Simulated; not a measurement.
## Deforming ZnO

```xyz
4
Lattice="3.2494 0.0000 0.0000 -1.6247 2.8141 0.0000 0.0000 0.0000 5.2038" Properties=species:S:1:pos:R:3 pbc="T T T"
Zn    0.0000    1.8760    0.0000
Zn    1.6247    0.9380    2.6019
O     0.0000    1.8760    1.9884
O     1.6247    0.9380    4.5903
```

Atom numbers follow the list: Zn1, Zn2, O3, O4.

The cell comes from COD entry 9004178, which wasn't checked; take it as a given geometry.

Method: DFT, LDA, PAW with the program's default frozen-core files, scalar-relativistic.

The runs use a Γ-centred 8×8×5 k mesh, Fermi–Dirac smearing of 0.01 eV, cutoff 420 eV, no spin polarisation; the PAW files were made with PBE, and the program remakes their frozen cores for this functional.

The unchanged cell is at -7.05 GPa.

Semilocal functionals give too small gaps.

x, y and z are the Cartesian axes of the cell as listed; fractional coordinates follow a strain, and an engineering shear is twice the off-diagonal strain component.

Vzz stands for the principal value of largest size of the field-gradient tensor, whatever its axis.

One change gave: energy change +0.7 meV/atom; stress change (xx, yy, zz, yz, xz, xy) 0.03, 0.02, 0.01, 0.56, 0.56, 0.86 GPa, compression positive; change of the force on O4 (-0.107, -0.038, -0.003) eV/Å; Vzz in 10²¹ V/m²: Zn1 0.74 → -0.81 (η = 0.92), Zn2 0.74 → 0.81 (η = 0.48), O3 -0.35 → -0.45 (η = 0.38), O4 -0.35 → -0.39 (η = 0.35); gap on the k mesh 0.74 → 0.72 eV. Which change was it?
A. equal xy, yz and zx engineering shear strains of -1 %
B. equal xy, yz and zx engineering shear strains of +1 %
C. equal xy, yz and zx engineering shear strains of +2 %
D. equal xy, yz and zx engineering shear strains of -2 %

A. For equal xy, yz and zx engineering shear strains of -2 %: energy change +2.8 meV/atom; stress change (xx, yy, zz, yz, xz, xy) 0.11, 0.08, 0.04, 1.12, 1.12, 1.73 GPa, compression positive; change of the force on O4 (-0.222, -0.081, -0.011) eV/Å; Vzz in 10²¹ V/m²: Zn1 0.74 → -1.28 (η = 0.45), Zn2 0.74 → 1.02 (η = 0.63), O3 -0.35 → -0.69 (η = 0.32), O4 -0.35 → -0.53 (η = 0.40); gap on the k mesh 0.74 → 0.69 eV. For equal xy, yz and zx engineering shear strains of +1 %: energy change +0.7 meV/atom; stress change (xx, yy, zz, yz, xz, xy) 0.03, 0.02, 0.01, -0.55, -0.55, -0.85 GPa, compression positive; change of the force on O4 (0.100, 0.032, -0.003) eV/Å; Vzz in 10²¹ V/m²: Zn1 0.74 → -0.80 (η = 0.95), Zn2 0.74 → 0.79 (η = 0.63), O3 -0.35 → -0.42 (η = 0.82), O4 -0.35 → -0.38 (η = 0.57); gap on the k mesh 0.74 → 0.72 eV. For equal xy, yz and zx engineering shear strains of +2 %: energy change +2.7 meV/atom; stress change (xx, yy, zz, yz, xz, xy) 0.10, 0.08, 0.04, -1.10, -1.10, -1.71 GPa, compression positive; change of the force on O4 (0.193, 0.060, -0.011) eV/Å; Vzz in 10²¹ V/m²: Zn1 0.74 → -1.25 (η = 0.55), Zn2 0.74 → -0.97 (η = 0.83), O3 -0.35 → 0.65 (η = 0.70), O4 -0.35 → 0.46 (η = 0.97); gap on the k mesh 0.74 → 0.70 eV.

Timing: 5 timed runs behind this (inputs of 4 atoms) took 8.3 to 47 s of wall time each (median 8.8 s), on one thread of Arm Neoverse V1 or Intel Xeon 6975P-C (Granite Rapids). Launch command: `dft run input.yaml --threads 1 --pin off --max-ram 4096MiB --backend cpu --events-out ev --progress --plain --runs-dir out`. The hosts were shared with other jobs. The program was a development build.
